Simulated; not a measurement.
Computed with an electronic-structure code, not measured. Plane-wave DFT: an element X is put into a periodic supercell of the crystal below and the atoms relax. X is one of the candidates, and is told by the neutral defect's formation energy over the elements (uncorrected), its moments where the run had spin, and its relaxed neighbours, eight at most.

```
cell
1.0
     0.0000    2.1899    2.1899
     2.1899    0.0000    2.1899
     2.1899    2.1899    0.0000
Si C
1 1
Direct
  0.2500 0.2500 0.2500
  0.0000 0.0000 0.0000
```

host atoms in supercell: 32
functional: PBE
wave cutoff: 420 eV
k mesh: 2, 2, 2
k shift: 0.5, 0.5, 0.5 mesh steps
gaussian smearing: 0.02 eV
start displacement: 0 angstrom
electrons started on: no chosen atoms
candidate elements: Ca, Sr, La, Eu, Gd, Lu
found formation energy: 3.792 eV
found moment change of cell: 1 muB
found absolute moment of cell: 1.05 muB
found largest move from host sites: 0.279 angstrom
found added atom moment: 0.05 muB

| supercell vector | supercell times a (host cell vectors) | supercell times b (host cell vectors) | supercell times c (host cell vectors) |
| --- | --- | --- | --- |
| A | 1 | 1 | -3 |
| B | -3 | 1 | 1 |
| C | 1 | 1 | 1 |

| change element | change kind | change place a (host cell vectors) | change place b (host cell vectors) | change place c (host cell vectors) |
| --- | --- | --- | --- | --- |
| X | on Si | -1.75 | 1.25 | 0.25 |

| found neighbour element | found neighbour distance (angstrom) |
| --- | --- |
| C | 2.176 |
| C | 2.176 |
| C | 2.176 |
| C | 2.176 |

Which element is X?

Lu.

Caveats: the atoms kept the symmetry of the start, so a distorted state could lie lower; the supercell is small.

Run times: 5 timed runs behind this took 0.74 to 22 s of wall time each (median 1.6 s), on 8 threads of Arm Neoverse V1. Of these: PBE cell relaxation (2 atoms), 1.4 s; PBE single point (32 atoms), 1.6 s; PBE phonon run, 2.9 s; PBE relaxation (32 atoms), 22 s. The times give a sense of scale, and aren't a controlled comparison. The machines were shared, so the times are rough. The program was a development build.
